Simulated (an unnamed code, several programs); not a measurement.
A 3-atom cell of Na2Te started from a crystallographic database, relaxed with r2SCAN in the unnamed code (plane waves, PAW): the symmetry is Fm-3m (No. 225, cubic); a = 7.278 Å in the conventional setting, 32.13 Å³ an atom. Na has 4 Te at 3.15 Å; Te has 8 Na at 3.15 Å. The cell was then scaled with its shape and fractional coordinates held. No spin polarisation and no zero-point or thermal motion.

| V (Å³/atom) | E (meV/atom) |
| --- | --- |
| 30.200 | 8.39 |
| 31.164 | 2.00 |
| 32.128 | 0.00 |
| 34.056 | 6.67 |

Question: Pass a cubic E = c₀ + c₁u + c₂u² + c₃u³, with u = V − 31.887 Å³, through these points.

Answer: c₀ = 0.12, c₁ = -1.010, c₂ = 2.110, c₃ = -0.1163 (meV and Å³).

Question: Where is the minimum, and what bulk modulus follows?

Answer: dE/du = 0 at u = +0.244, so V₀ = 32.13 Å³. B = V₀ d²E/dV² = 32.13 × (2c₂ + 6c₃u) = 32.13 × 4.049 = 130 meV/Å³, and 1 meV/Å³ is 0.16022 GPa: 21 GPa. A third-order Birch-Murnaghan fit to all five points gives 32.14 Å³ and 21 GPa.

Question: Predict the energy and the pressure at the withheld volume, 33.092 Å³.

Answer: With u = +1.205: E ≈ 1.76 meV and P = −dE/dV ≈ -0.57 GPa. The run gives 1.74 meV and, from its stress, -0.57 GPa.

Timing: 5 of the runs behind this (r2SCAN single point; inputs of 3 atoms) took 2.3 to 2.4 s of wall time each (median 2.4 s), on 2 threads of Arm Neoverse V2. Launch command: `dft run input.yaml --threads 2 --pin off --max-ram 2764MiB --backend cpu --events-out ev --progress --plain --runs-dir out`. The hosts were shared, so the times are rough. The unnamed code was a development build.
